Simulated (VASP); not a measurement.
Runs of VASP 6.6.1 on GaP. It takes space group P6_3mc (No. 186, hexagonal). The conventional cell has a = 3.842 Å, b = 3.842 Å, c = 6.333 Å, α = 90.00°, β = 90.00°, γ = 120.00°. Ga (site symmetry 3m) has 4 P at 2.36 to 2.37 Å as nearest neighbours. P (site symmetry 3m) is surrounded by 4 Ga at 2.36 to 2.37 Å. Measurements of this composition are mostly on another form, of space group No. 216.

| task | level | potentials or basis | cell | cutoff (eV) | gap on the mesh (eV) | pressure (GPa) | relaxed volume (Å³/atom) |
| --- | --- | --- | --- | --- | --- | --- | --- |
| relaxation of cell and atoms | PBEsol | VASP PAW PBE potentials, release 64 (Ga_d, P) | relaxed | 600 | 1.29 | 0.0 | 20.08 |
| band structure | PBEsol | VASP PAW PBE potentials, release 64 (Ga_d, P) | as given | 520 | 1.28 | - | - |
| band structure | LDA | VASP PAW LDA potentials, release 64 (Ga_d, P) | as given | 520 | (a) | - | - |
| relaxation of cell and atoms | LDA | VASP PAW LDA potentials, release 64 (Ga_d, P) | relaxed | 600 | 1.29 | 0.0 | 19.61 |

Alike in all rows: no spin polarisation; k mesh 8 × 8 × 4; smearing fermi-dirac 0.05 eV.

**Question.** Fill in the values left out.

**Answer.** (a) 1.21.

Caveats: the PAW data sets were made with another functional, which shifts forces and pressure a little (some runs).

A k mesh can miss the band edges, and the runs leave out spin-orbit coupling on Ga.

Runs at the PBE level aren't shown here.

Wall time of the runs with 4 atoms in the input: LDA cell relaxation, 3.1 min; LDA band structure, 3.2 min; PBEsol band structure, 3.4 min; PBEsol cell relaxation, 5.2 min. They ran on one MPI rank of Intel Xeon Platinum 8375C (Ice Lake). Launch command: `mpirun -np 1 vasp_std > vasp.out`. This isn't a like-for-like benchmark. The hosts were shared, so the times are rough.
